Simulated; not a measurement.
LuHg:

```
CELL_PARAMETERS angstrom
3.60700 0.00000 0.00000
0.00000 3.60700 0.00000
0.00000 0.00000 3.60700
ATOMIC_POSITIONS crystal
Hg 0.00000 0.00000 0.00000
Lu 0.50000 0.50000 0.50000
```

| Property | Result |
| --- | --- |
| Program | unnamed code |
| Task | single point |
| Functional | PBE |
| Potentials or basis | all-electron LAPW, scalar-relativistic |
| Cutoff | 213 eV (chosen from the basis error) |
| Basis error allowed | 0.001 eV/atom |
| k mesh | 7 × 7 × 7 |
| Occupations | fermi-dirac, width 0.05 eV |
| Spin | no spin polarisation |

On this cell: pressure 2.9 GPa; largest force zero by symmetry; band gap on the k mesh none (metal or under the smearing width).

The same run follows on a disturbed copy (atoms moved at random, drawn with an rms of 0.05 Å):

```
Hg Lu
1.0
     3.60700    0.00000    0.00000
     0.00000    3.60700    0.00000
     0.00000    0.00000    3.60700
Hg Lu
1 1
Direct
  0.98808 0.00397 0.99876
  0.48923 0.50149 0.50080
```

Task: What does the disturbed cell give?

Result: The energy (extrapolated to zero smearing) moves by +0.1 meV/atom; pressure 2.9 GPa; largest force 0.037 eV/Å; band gap on the k mesh none (metal or under the smearing width).

Forces on the atoms (eV/Å):
```
Hg   0.012 -0.027  0.022
Lu  -0.012  0.027 -0.022
```

Of two timed runs behind this (PBE single point; inputs of 2 atoms), the shorter took 10 s of wall time and the longer 2.1 min, on one thread of Arm Neoverse V2. Launch command: `dft run input.yaml --threads 1 --pin off --max-ram 3072MiB --backend cpu --events-out ev --progress --plain --runs-dir out`. The hosts were shared with other jobs. The program was a development build.
